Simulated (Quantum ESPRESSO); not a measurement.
# LiO (Pm-3m) in Quantum ESPRESSO: reference runs

Reference runs on LiO: the cell as given and a disturbed copy.

Everything below comes from runs of Quantum ESPRESSO 7.5. Logs are shortened: lines on timing, memory, paths and dates and some standing lists are left out, and cuts for length are marked.

**1. The structure**

The structure is cubic, space group Pm-3m (No. 221). The conventional cell has a = 2.538 Å, b = 2.538 Å, c = 2.538 Å, α = 90.00°, β = 90.00°, γ = 90.00°. O (site symmetry m-3m) has 8 Li at 2.20 Å as nearest neighbours. Around Li (site symmetry m-3m) lie 8 O at 2.20 Å.

The cell comes from a database or a generator and needn't be the stable form of this composition.

**2. Single point, PBE**

File pw.in:

```
&CONTROL
  calculation = 'scf'
  prefix = 'pwscf'
  outdir = './tmp'
  pseudo_dir = './pseudo'
  tprnfor = .true.
  tstress = .true.
  disk_io = 'nowf'
/
&SYSTEM
  ibrav = 0
  nat = 2
  ntyp = 2
  ecutwfc = 55
  ecutrho = 440
  nbnd = 10
  occupations = 'smearing'
  smearing = 'fd'
  degauss = 0.00367493
/
&ELECTRONS
  conv_thr = 4d-10
  electron_maxstep = 120
  mixing_beta = 0.5
/
ATOMIC_SPECIES
O     15.9990 O.pbe-n-kjpaw_psl.0.1.UPF
Li     6.9400 li_pbe_v1.4.uspp.F.UPF
CELL_PARAMETERS angstrom
   2.5381210000    0.0000000000    0.0000000000
   0.0000000000    2.5381210000    0.0000000000
   0.0000000000    0.0000000000    2.5381210000
ATOMIC_POSITIONS crystal
O      0.0000000000    0.0000000000    0.0000000000
Li     0.5000000000    0.5000000000    0.5000000000
K_POINTS automatic
10 10 10 0 0 0
```

Potentials or basis: SSSP 1.3 efficiency PBE.

Run with:

```console
$ OMP_NUM_THREADS=1 pw.x -in pw.in > pw.out
```

pw.out:

```text
This program is part of the open-source Quantum ESPRESSO suite
     for quantum simulation of materials; please cite
         "P. Giannozzi et al., J. Phys.:Condens. Matter 21 395502 (2009);
         "P. Giannozzi et al., J. Phys.:Condens. Matter 29 465901 (2017);
         "P. Giannozzi et al., J. Chem. Phys. 152 154105 (2020);
     in publications or presentations arising from this work. More details at

     file O.pbe-n-kjpaw_psl.0.1.UPF: wavefunction(s)  2P renormalized
     Message from routine setup:
     using ibrav=0 with symmetry is DISCOURAGED, use correct ibrav instead

     G-vector sticks info
     --------------------
     sticks:   dense  smooth     PW     G-vecs:    dense   smooth      PW
     Sum         797     405    137                17077     6043    1189

     Using Slab Decomposition

     bravais-lattice index     =            0
     lattice parameter (alat)  =       4.7964  a.u.
     unit-cell volume          =     110.3401 (a.u.)^3
     number of atoms/cell      =            2
     number of atomic types    =            2
     number of electrons       =         9.00
     number of Kohn-Sham states=           10
     kinetic-energy cutoff     =      55.0000  Ry
     charge density cutoff     =     440.0000  Ry
     scf convergence threshold =      4.0E-10
     mixing beta               =       0.5000
     number of iterations used =            8  plain     mixing
     Exchange-correlation=  SLA  PW   PBX  PBC
                           (   1   4   3   4   0   0   0)

     celldm(1)=   4.796354  celldm(2)=   0.000000  celldm(3)=   0.000000
     celldm(4)=   0.000000  celldm(5)=   0.000000  celldm(6)=   0.000000

     crystal axes: (cart. coord. in units of alat)
               a(1) = (   1.000000   0.000000   0.000000 )
               a(2) = (   0.000000   1.000000   0.000000 )
               a(3) = (   0.000000   0.000000   1.000000 )

     reciprocal axes: (cart. coord. in units 2 pi/alat)
               b(1) = (  1.000000  0.000000  0.000000 )
               b(2) = (  0.000000  1.000000  0.000000 )
               b(3) = (  0.000000  0.000000  1.000000 )

     PseudoPot. # 1 for O  read from file:
     O.pbe-n-kjpaw_psl.0.1.UPF
     Pseudo is Projector augmented-wave + core cor, Zval =  6.0
     Generated using "atomic" code by A. Dal Corso  v.5.0.99 svn rev. 10869
     Shape of augmentation charge: BESSEL
     Using radial grid of 1095 points,  4 beta functions with:
                l(1) =   0
                l(2) =   0
                l(3) =   1
                l(4) =   1
     Q(r) pseudized with 0 coefficients

     PseudoPot. # 2 for Li read from file:
     li_pbe_v1.4.uspp.F.UPF
     Pseudo is Ultrasoft, Zval =  3.0
     Generated by new atomic code, or converted to UPF format
     Using radial grid of  751 points,  5 beta functions with:
                l(1) =   0
                l(2) =   0
                l(3) =   0
                l(4) =   1
                l(5) =   1
     Q(r) pseudized with 10 coefficients,  rinner =    1.150   1.150   1.150

     atomic species   valence    mass     pseudopotential
     O                 6.00    15.99900     O ( 1.00)
     Li                3.00     6.94000     Li( 1.00)

     48 Sym. Ops., with inversion, found

   Cartesian axes

     site n.     atom                  positions (alat units)
         1        O      tau(   1) = (   0.0000000   0.0000000   0.0000000  )
         2        Li     tau(   2) = (   0.5000000   0.5000000   0.5000000  )

     number of k points=    56  Fermi-Dirac smearing, width (Ry)=  0.0037
                       cart. coord. in units 2pi/alat
        k(    1) = (   0.0000000   0.0000000   0.0000000), wk =   0.0020000
        k(    2) = (   0.0000000   0.0000000   0.1000000), wk =   0.0120000
        k(    3) = (   0.0000000   0.0000000   0.2000000), wk =   0.0120000
        k(    4) = (   0.0000000   0.0000000   0.3000000), wk =   0.0120000
        k(    5) = (   0.0000000   0.0000000   0.4000000), wk =   0.0120000
        k(    6) = (   0.0000000   0.0000000  -0.5000000), wk =   0.0060000
[... 48 lines left out ...]
        k(   55) = (   0.4000000  -0.5000000  -0.5000000), wk =   0.0120000
        k(   56) = (  -0.5000000  -0.5000000  -0.5000000), wk =   0.0020000

     Dense  grid:    17077 G-vectors     FFT dimensions: (  36,  36,  36)

     Smooth grid:     6043 G-vectors     FFT dimensions: (  24,  24,  24)

     Check: negative core charge=   -0.000001

     Initial potential from superposition of free atoms

     starting charge       8.5493, renormalised to       9.0000
     Starting wfcs are    9 randomized atomic wfcs +    1 random wfcs

     Self-consistent Calculation

     iteration #  1     ecut=    55.00 Ry     beta= 0.50
     Davidson diagonalization with overlap
     ethr =  1.00E-02,  avg # of iterations =  4.5

     Threshold (ethr) on eigenvalues was too large:
     Diagonalizing with lowered threshold

     Davidson diagonalization with overlap
     ethr =  3.52E-04,  avg # of iterations =  1.7

     total energy              =     -56.13562813 Ry
     estimated scf accuracy    <       0.03366901 Ry

     iteration #  2     ecut=    55.00 Ry     beta= 0.50
     Davidson diagonalization with overlap
     ethr =  3.74E-04,  avg # of iterations =  1.0

     total energy              =     -56.13513253 Ry
     estimated scf accuracy    <       0.00446663 Ry

     iteration #  3     ecut=    55.00 Ry     beta= 0.50
     Davidson diagonalization with overlap
     ethr =  4.96E-05,  avg # of iterations =  1.8

     total energy              =     -56.13528213 Ry
     estimated scf accuracy    <       0.00053409 Ry

     iteration #  4     ecut=    55.00 Ry     beta= 0.50
     Davidson diagonalization with overlap
     ethr =  5.93E-06,  avg # of iterations =  2.4

     total energy              =     -56.13538373 Ry
     estimated scf accuracy    <       0.00000539 Ry

     iteration #  5     ecut=    55.00 Ry     beta= 0.50
     Davidson diagonalization with overlap
     ethr =  5.99E-08,  avg # of iterations =  3.3

     total energy              =     -56.13538812 Ry
     estimated scf accuracy    <       0.00000024 Ry

     iteration #  6     ecut=    55.00 Ry     beta= 0.50
     Davidson diagonalization with overlap
     ethr =  2.70E-09,  avg # of iterations =  2.8

     total energy              =     -56.13538823 Ry
     estimated scf accuracy    <          7.4E-09 Ry

     iteration #  7     ecut=    55.00 Ry     beta= 0.50
     Davidson diagonalization with overlap
     ethr =  8.22E-11,  avg # of iterations =  3.2

     total energy              =     -56.13538824 Ry
     estimated scf accuracy    <          2.2E-09 Ry

     iteration #  8     ecut=    55.00 Ry     beta= 0.50
     Davidson diagonalization with overlap
     ethr =  2.39E-11,  avg # of iterations =  1.7

     End of self-consistent calculation

          k = 0.0000 0.0000 0.0000 (   751 PWs)   bands (ev):

   -39.8347 -14.1266   3.2792   3.2792   3.2792  12.1120  20.6237  24.1412
    24.1412  24.1412

          k = 0.0000 0.0000 0.1000 (   751 PWs)   bands (ev):

   -39.8296 -14.0564   2.8029   3.3309   3.3309  12.3358  19.9031  20.8542
    24.0201  24.0201

          k = 0.0000 0.0000 0.2000 (   763 PWs)   bands (ev):

   -39.8163 -13.8649   1.6902   3.4691   3.4691  12.7379  18.9542  21.5445
    23.6759  23.6759

          k = 0.0000 0.0000 0.3000 (   759 PWs)   bands (ev):

   -39.7998 -13.6100   0.4856   3.6463   3.6463  12.9661  18.4022  22.6881
    23.2018  23.2018

          k = 0.0000 0.0000 0.4000 (   772 PWs)   bands (ev):

   -39.7864 -13.3864  -0.4051   3.7951   3.7951  12.9948  18.1948  22.7851
    22.7851  24.2530

          k = 0.0000 0.0000-0.5000 (   756 PWs)   bands (ev):

   -39.7813 -13.2962  -0.7319   3.8534   3.8534  12.9780  18.1527  22.6195
    22.6195  25.6786
[... 51 lines left out ...]
          k = 0.0000 0.3000 0.4000 (   758 PWs)   bands (ev):

   -39.7563 -12.7815  -0.0597   0.9862   4.0632  15.5510  16.9253  17.9876
    24.3830  25.2066

          k = 0.0000 0.3000-0.5000 (   762 PWs)   bands (ev):

   -39.7517 -12.6797  -0.3916   1.0430   4.1095  15.7015  16.6143  18.0790
    24.4984  24.8201

          k = 0.0000 0.4000 0.4000 (   758 PWs)   bands (ev):

   -39.7448 -12.5170   0.0744   0.0893   4.1697  16.0299  16.5928  17.5553
    24.1187  25.3081

          k = 0.0000 0.4000-0.5000 (   766 PWs)   bands (ev):

   -39.7404 -12.4097  -0.2521   0.1374   4.2110  15.7457  16.8640  17.5639
    23.5868  25.7685

          k = 0.0000-0.5000-0.5000 (   768 PWs)   bands (ev):

   -39.7360 -12.3000  -0.1972  -0.1972   4.2505  15.4169  17.4086  17.4086
    22.9664  26.5665

          k = 0.1000 0.1000 0.1000 (   766 PWs)   bands (ev):

   -39.8196 -13.9132   2.8642   2.9270   2.9270  12.8406  19.8193  19.8193
    23.6920  26.0814

          k = 0.1000 0.1000 0.2000 (   759 PWs)   bands (ev):

   -39.8067 -13.7162   1.7935   2.9983   3.0903  13.3394  18.8685  20.0173
    23.5000  25.8601

          k = 0.1000 0.1000 0.3000 (   756 PWs)   bands (ev):

   -39.7907 -13.4540   0.5889   3.1391   3.3011  13.6806  18.2159  20.1945
    23.3166  25.7003

          k = 0.1000 0.1000 0.4000 (   763 PWs)   bands (ev):

   -39.7777 -13.2237  -0.3036   3.2564   3.4797  13.7820  17.9164  20.2432
    23.1738  25.8049

          k = 0.1000 0.1000-0.5000 (   764 PWs)   bands (ev):

   -39.7727 -13.1307  -0.6314   3.3020   3.5500  13.7868  17.8396  20.2314
    23.1213  25.9510

          k = 0.1000 0.2000 0.2000 (   756 PWs)   bands (ev):
[... 24 lines left out ...]
          k = 0.1000 0.3000 0.4000 (   758 PWs)   bands (ev):

   -39.7523 -12.7062   0.0236   1.0681   3.6811  15.6059  16.6912  17.5866
    24.4388  25.5991

          k = 0.1000 0.3000-0.5000 (   772 PWs)   bands (ev):

   -39.7477 -12.6049  -0.3053   1.1280   3.7386  15.7230  16.3902  17.5875
    24.7580  25.1627

          k = 0.1000 0.4000 0.4000 (   757 PWs)   bands (ev):

   -39.7409 -12.4450   0.1785   0.1810   3.8159  15.7960  16.4022  17.1817
    24.3977  25.5545

          k = 0.1000 0.4000-0.5000 (   762 PWs)   bands (ev):

   -39.7365 -12.3391  -0.1489   0.2412   3.8688  15.4933  16.6117  17.1365
    24.0097  25.9806

          k = 0.1000-0.5000-0.5000 (   752 PWs)   bands (ev):

   -39.7322 -12.2313  -0.0872  -0.0872   3.9199  15.1615  16.9912  16.9912
    23.4924  26.7759

          k = 0.2000 0.2000 0.2000 (   754 PWs)   bands (ev):

   -39.7822 -13.3056   1.9166   2.1827   2.1827  14.5267  18.3217  18.3217
    23.3604  28.4266

          k = 0.2000 0.2000 0.3000 (   764 PWs)   bands (ev):

   -39.7674 -13.0299   0.8957   2.1358   2.4670  14.9810  17.5321  17.8740
    23.6160  27.3702

          k = 0.2000 0.2000 0.4000 (   763 PWs)   bands (ev):

   -39.7553 -12.7874   0.0175   2.2269   2.7134  15.1619  17.0448  17.4331
    24.1308  26.8021

          k = 0.2000 0.2000-0.5000 (   764 PWs)   bands (ev):

   -39.7507 -12.6893  -0.3075   2.2635   2.8118  15.1866  16.8938  17.2470
    24.4520  26.6381

          k = 0.2000 0.3000 0.3000 (   757 PWs)   bands (ev):

   -39.7532 -12.7485   1.0323   1.1934   2.5571  15.4124  16.8368  17.0305
    24.0179  27.1908

          k = 0.2000 0.3000 0.4000 (   757 PWs)   bands (ev):

   -39.7417 -12.5010   0.2487   1.2871   2.7584  15.5927  16.0945  16.6143
    24.7465  26.5586

          k = 0.2000 0.3000-0.5000 (   760 PWs)   bands (ev):

   -39.7373 -12.4009  -0.0695   1.3513   2.8427  15.6241  15.8117  16.4722
    25.3782  26.1018

          k = 0.2000 0.4000 0.4000 (   758 PWs)   bands (ev):

   -39.7306 -12.2490   0.4220   0.4752   2.9459  15.1985  15.8207  16.2047
    25.1892  26.2323

          k = 0.2000 0.4000-0.5000 (   756 PWs)   bands (ev):

   -39.7264 -12.1472   0.1354   0.5269   3.0245  14.8808  15.8568  16.0685
    25.1737  26.4876

          k = 0.2000-0.5000-0.5000 (   752 PWs)   bands (ev):

   -39.7222 -12.0446   0.2169   0.2169   3.1011  14.5475  15.9190  15.9190
    24.8499  27.2656

          k = 0.3000 0.3000 0.3000 (   750 PWs)   bands (ev):

   -39.7396 -12.4715   1.1170   1.5479   1.5479  15.4548  16.1064  16.1064
    24.4635  28.1123

          k = 0.3000 0.3000 0.4000 (   761 PWs)   bands (ev):

   -39.7285 -12.2285   0.5418   1.4403   1.8624  15.3212  15.3372  15.5838
    25.3364  27.6154

          k = 0.3000 0.3000-0.5000 (   764 PWs)   bands (ev):

   -39.7243 -12.1303   0.2444   1.4878   1.9903  15.0132  15.2605  15.4021
    26.1832  27.4741

          k = 0.3000 0.4000 0.4000 (   754 PWs)   bands (ev):

   -39.7179 -11.9898   0.7446   0.8750   1.9545  14.5215  14.9880  15.0024
    26.1128  27.3044

          k = 0.3000 0.4000-0.5000 (   748 PWs)   bands (ev):

   -39.7138 -11.8936   0.5205   0.9114   2.0589  14.1970  14.8195  14.8220
    26.6774  27.0965

          k = 0.3000-0.5000-0.5000 (   744 PWs)   bands (ev):

   -39.7098 -11.7983   0.6320   0.6320   2.1585  13.8733  14.6275  14.6275
    26.5228  27.7846

          k = 0.4000 0.4000 0.4000 (   753 PWs)   bands (ev):

   -39.7076 -11.7638   0.9899   1.2356   1.2356  14.0295  14.0295  14.2535
    26.9544  28.2581

          k = 0.4000 0.4000-0.5000 (   756 PWs)   bands (ev):

   -39.7037 -11.6730   0.8664   1.1921   1.3841  13.6557  13.8750  13.9407
    27.7071  28.1705

          k = 0.4000-0.5000-0.5000 (   740 PWs)   bands (ev):

   -39.6998 -11.5844   1.0085   1.0085   1.4343  13.3797  13.5959  13.5959
    27.9043  28.1546

          k =-0.5000-0.5000-0.5000 (   720 PWs)   bands (ev):

   -39.6960 -11.4987   1.1645   1.1645   1.1645  13.2013  13.2013  13.2013
    28.2869  28.4452

     the Fermi energy is     3.4657 ev

!    total energy              =     -56.13538824 Ry
     estimated scf accuracy    <          1.3E-11 Ry
     smearing contrib. (-TS)   =      -0.00105067 Ry
     internal energy E=F+TS    =     -56.13433756 Ry

     The total energy is F=E-TS. E is the sum of the following terms:
     one-electron contribution =     -12.87982462 Ry
     hartree contribution      =       9.68065651 Ry
     xc contribution           =     -10.75762465 Ry
     ewald contribution        =     -32.63897865 Ry
     one-center paw contrib.   =      -9.53856615 Ry

     convergence has been achieved in   8 iterations

     Forces acting on atoms (cartesian axes, Ry/au):

     atom    1 type  1   force =     0.00000000    0.00000000    0.00000000
     atom    2 type  2   force =     0.00000000    0.00000000    0.00000000

     Total force =     0.000000     Total SCF correction =     0.000000

     Computing stress (Cartesian axis) and pressure

          total   stress  (Ry/bohr**3)                   (kbar)     P=      -44.74
  -0.00030411   0.00000000   0.00000000          -44.74        0.00        0.00
   0.00000000  -0.00030411   0.00000000            0.00      -44.74        0.00
   0.00000000   0.00000000  -0.00030411            0.00        0.00      -44.74

=------------------------------------------------------------------------------=
   JOB DONE.
=------------------------------------------------------------------------------=
```

Run time: 4.5 s. Hardware: 1 thread of Intel Xeon Platinum 8375C at 2.90GHz (Ice Lake), shared host; peak memory 0.06 GiB.

What came out:

```yaml
Free_energy: -763.7609 eV
Pressure: -4.5 GPa
Band_gap_on_the_k_mesh: none (metal or under the smearing width)
```

Levels at points of the mesh, in eV from the Fermi level:
```tsv
k point	band 1	band 2	band 3	band 4	band 5	band 6	band 7	band 8	band 9
(0.00, 0.00, 0.00)	-43.30	-17.59	-0.19	-0.19	-0.19	8.65	17.16	20.68	20.68
(0.00, 0.00, -0.50)	-43.25	-16.76	-4.20	0.39	0.39	9.51	14.69	19.15	19.15
(0.00, -0.50, -0.50)	-43.20	-15.77	-3.66	-3.66	0.78	11.95	13.94	13.94	19.50
(-0.50, -0.50, -0.50)	-43.16	-14.96	-2.30	-2.30	-2.30	9.74	9.74	9.74	24.82
```

Caveat: an odd number of electrons without spin polarisation forces a metal; a magnetic or distorted state may lie lower.

**3. Single point, PBE (atoms moved at random, drawn with an rms of 0.05 Å)**

pw.in, as its differences from that of step 2:

```diff
@@ -33,4 +33,4 @@
 ATOMIC_POSITIONS crystal
-O      0.0000000000    0.0000000000    0.0000000000
-Li     0.5000000000    0.5000000000    0.5000000000
+O     -0.0054830000    0.0090780000   -0.0002920000
+Li     0.4806940000    0.4933580000    0.5023150000
 K_POINTS automatic
```

Potentials or basis: SSSP 1.3 efficiency PBE.

Run with:

```console
$ OMP_NUM_THREADS=1 pw.x -in pw.in > pw.out
```

Run time: 28 s. Hardware: 1 thread of Intel Xeon Platinum 8375C at 2.90GHz (Ice Lake), shared host; peak memory 0.11 GiB.

The run converged. Its results:

| Quantity | Value |
| --- | --- |
| Free energy | -763.7592 eV |
| Pressure | -4.4 GPa |
| Largest force | 0.062 eV/Å |
| Band gap on the k mesh | none (metal or under the smearing width) |

Forces in eV/Å, atoms in the order of the input:
```
O   -0.041 -0.046  0.008
Li   0.041  0.046 -0.008
```

Stress tensor (GPa, compression positive):
```
-4.40  0.10 -0.02
 0.10 -4.42 -0.02
-0.02 -0.02 -4.34
```

Levels at points of the mesh, in eV from the Fermi level:
| k point | band 2 | band 3 | band 4 | band 5 | band 6 | band 7 |
| --- | --- | --- | --- | --- | --- | --- |
| (0.00, 0.00, 0.00) | -17.59 | -0.19 | -0.19 | -0.18 | 8.64 | 17.13 |
| (0.00, 0.00, -0.50) | -16.76 | -4.20 | 0.39 | 0.39 | 9.52 | 14.66 |
| (0.00, -0.50, -0.50) | -15.77 | -3.66 | -3.66 | 0.78 | 11.90 | 13.95 |
| (-0.50, -0.50, -0.50) | -14.96 | -2.30 | -2.30 | -2.30 | 9.74 | 9.75 |
| (-0.50, 0.00, 0.00) | -16.76 | -4.20 | 0.39 | 0.39 | 9.52 | 14.68 |
| (0.00, -0.50, 0.00) | -16.76 | -4.20 | 0.39 | 0.39 | 9.52 | 14.68 |
| (-0.50, 0.00, 0.50) | -15.77 | -3.66 | -3.66 | 0.78 | 11.91 | 13.95 |
| (-0.50, 0.50, 0.00) | -15.77 | -3.66 | -3.66 | 0.78 | 11.86 | 13.95 |

Caveat: an odd number of electrons without spin polarisation forces a metal; a magnetic or distorted state may lie lower.
